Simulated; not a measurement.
BePH₄NO₄ — quadrupolar parameters

The cell is a computed structure from the Materials Project (it need not be an observed phase), taken as it stands.

```xyz
44
Lattice="8.7099 0.0000 0.0000 0.0000 8.5871 0.0000 0.0000 0.0000 4.9265" Properties=species:S:1:pos:R:3 pbc="T T T"
Be    5.8664    5.0996    3.2650
Be    7.1984    0.8060    0.8018
Be    1.5115    7.7810    3.2650
Be    2.8435    3.4875    0.8018
H     0.1068    6.1984    1.7000
H     8.6031    2.3886    4.1632
H     4.4617    6.6822    1.7000
H     4.2482    1.9049    4.1632
H     4.4195    6.0916    0.1448
H     4.2904    2.4955    2.6080
H     7.8566    5.4513    0.5038
H     0.8533    3.1358    2.9670
H     3.5017    7.4294    0.5038
H     5.2082    1.1577    2.9670
H     0.8690    5.3719    0.4386
H     8.6454    1.7980    2.6080
H     5.2240    7.5088    0.4386
H     3.4859    1.0783    2.9018
H     0.0645    6.7890    0.1448
H     7.8409    3.2152    2.9018
P     2.7460    5.0222    3.2624
P     5.9639    3.5649    0.7992
P     7.1010    7.8585    3.2624
P     1.6089    0.7286    0.7992
N     0.0395    5.9366    0.7129
N     8.6704    2.6505    3.1761
N     4.3154    1.6431    3.1761
N     4.3945    6.9440    0.7129
O     2.0277    8.1964    4.7549
O     6.4097    3.9766    2.2140
O     6.4170    6.5621    2.8699
O     2.0620    6.3185    2.8699
O     6.6551    8.2701    4.6773
O     2.0548    0.3169    2.2140
O     4.2553    5.2177    3.2306
O     4.4546    3.3694    0.7674
O     8.6103    7.6629    3.2306
O     0.0996    0.9242    0.7674
O     6.6479    2.2686    0.4066
O     2.3002    4.6105    4.6773
O     6.3826    4.6842    4.7549
O     6.6822    0.3906    2.2916
O     2.3273    3.9029    2.2916
O     2.2929    2.0249    0.4066
```

Atoms are numbered from 1 in the order listed; like atoms form one site, named after its first atom.

The numbers come from a DFT calculation (r2SCAN, plane waves and PAW, scalar-relativistic, 500 eV cutoff, Γ-centred 3×3×5 k-points, Fermi–Dirac smearing 0.02 eV).

V_zz is the principal component of the electric field gradient with the largest magnitude, η = (V_xx − V_yy)/V_zz and C_Q = eQV_zz/h. Directions are in the Cartesian axes of the cell vectors above, for the atom listed; none is given where the gradient is under 0.02 or η is above 0.95.

| site | first atom | first shell | V_zz (10²¹ V/m²) | η | direction of V_zz (x, y, z) |
| --- | --- | --- | --- | --- | --- |
| Be | 1 | 4 O at 1.61–1.63 Å; also 1 N at 3.35 Å | 0.099 | 0.41 | 0.98 -0.15 0.09 |
| H5 | 5 | 1 N at 1.02 Å; also 2 O at 2.13–2.28 Å | 3.11 | 0.03 | 0.06 0.24 0.97 |
| H9 | 9 | 1 N at 1.02 Å; also 1 O at 2.04 Å | 3.07 | 0.00 | -0.02 0.84 0.54 |
| H11 | 11 | 1 N at 1.04 Å; also 1 O at 1.79 Å | 2.55 | 0.01 | 0.86 0.49 0.18 |
| H15 | 15 | 1 N at 1.04 Å; also 1 O at 1.76 Å | 2.46 | 0.01 | 0.79 -0.57 -0.24 |
| P | 21 | 4 O at 1.52–1.54 Å | -0.79 | 0.68 | -0.39 0.92 -0.04 |
| N | 25 | 4 H at 1.02–1.04 Å; also 1 Be at 3.35 Å | -0.67 | 0.95 | – |
| O29 | 29 | 1 P at 1.54 Å, 1 Be at 1.63 Å; also 1 H at 1.79 Å | 9.10 | 0.34 | -0.20 0.69 0.69 |
| O30 | 30 | 1 P at 1.54 Å, 1 Be at 1.63 Å; also 1 H at 1.76 Å | 9.17 | 0.30 | 0.22 0.34 0.92 |
| O31 | 31 | 1 P at 1.52 Å, 1 Be at 1.61 Å, angle 150° | 9.83 | 0.07 | 0.43 0.89 0.17 |
| O35 | 35 | 1 P at 1.52 Å, 1 Be at 1.62 Å, angle 168°; also 1 H at 2.04 Å | 9.86 | 0.08 | 0.99 0.10 -0.01 |

At H5, H9, H11 and H15 V_zz points along its bond to N (within 2°) in each case. At O31 V_zz runs parallel to the line that joins its two neighbours (within 10°). At O35 V_zz points along the line of its two bonds (within 5°).

The lattice is static: at room temperature ammonium may turn and average the couplings of its hydrogen. Where η is near 1 the sign of V_zz means little.

Hardware: 1 thread of Intel Xeon 6975P-C (Granite Rapids) (x86_64; 4 cores open to the job, memory cap 2.5 GiB, no GPU), a shared host with a load of 0.5 a core. Wall time 88 s, CPU time 88 s, peak memory 1.4 GiB.
